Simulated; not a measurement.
InGa₃N₄: do energies and stresses tell the same story?

Level of theory: DFT r2SCAN, scalar-relativistic, plane waves, PAW.

Settings: cutoff 500 eV, Γ-centred mesh 12×12×4 on the computed 8-atom cell, Gaussian smearing of 0.02 eV; no spin polarisation.

Relaxed cell: P3m1, a = 3.267 Å, b = 3.267 Å, c = 10.719 Å, α = 90.00°, β = 90.00°, γ = 120.00°, 8 atoms in the primitive cell. Whether it is the stable form of this composition wasn't checked.

Energies at zero smearing and pressures from the stress tensor, at volumes with shape and atoms relaxed:
```tsv
V (Å³/atom)	E − E(first) (meV/atom)	P (GPa)
10.898	0.00	29.62
11.269	-57.63	20.34
11.641	-95.39	12.44
12.012	-116.23	5.72
12.384	-122.67	-0.01
12.755	-116.84	-4.89
13.127	-100.57	-9.03
13.622	-65.32	-13.60
```

Question: Check P = −dE/dV between neighbouring volumes, and get the bulk modulus from the pressures alone.

Answer: With 1 eV/Å³ = 160.2 GPa:
```csv
middle V (Å³/atom),−ΔE/ΔV (GPa),mean P (GPa)
11.084,24.851,24.977
11.455,16.285,16.390
11.827,8.989,9.080
12.198,2.777,2.854
12.570,-2.514,-2.448
12.941,-7.017,-6.960
13.375,-11.402,-11.319
```

The two differ by 0.13 GPa at most. The mean of two end pressures misses the average over a step by about ΔV² P″/12, up to 0.12 GPa here; with that taken off 0.00 GPa remains. Around V = 12.384 Å³/atom, the two neighbours give B = −V ΔP/ΔV = 12.384 × 10.60 / 0.743 = 176.7 GPa, against B0 = 175.7 GPa from the Birch–Murnaghan fit of the energies.

Energies and stresses describe the same equation of state. The mean pressure lies above the energy-derived value in every interval, as expected for a convex P(V) curve, and the gap shrinks with expansion except in the last, wider step. An appreciable Pulay stress would instead leave an offset that survives the curvature correction, so the basis is probably adequate for pressures over this range. The small excess of 176.7 GPa over the fitted 175.7 GPa has a similar origin: a secant across a curve that flattens on expansion slightly overestimates the slope at its centre.

The convexity itself is physical. Compression of the polar-covalent metal–nitrogen network brings rapidly growing Pauli and core-overlap repulsion, whereas stretching weakens the bonds and lowers the resistance to further expansion. The crystal therefore stiffens under pressure. Agreement between the two routes supports the numerical consistency of the bulk modulus, but not the accuracy of the functional, whose errors enter energy and stress alike.

Wall-clock times with 8 atoms in the input, where recorded: r2SCAN fixed-volume relaxation (7 runs), 44 to 98 s each on 2 threads of Intel Xeon 6975P-C (Granite Rapids); r2SCAN single point, 98 s on 2 threads of Intel Xeon 6975P-C (Granite Rapids); r2SCAN cell relaxation, 2.7 min on 2 threads of AMD EPYC 7R43 (Zen 3). Launch command: `dft run input.yaml --threads 2 --pin off --max-ram 5120MiB --backend cpu --events-out ev --progress --plain --runs-dir out`. Each time covers all that its run computed. The hosts were shared, and the program was a development build.
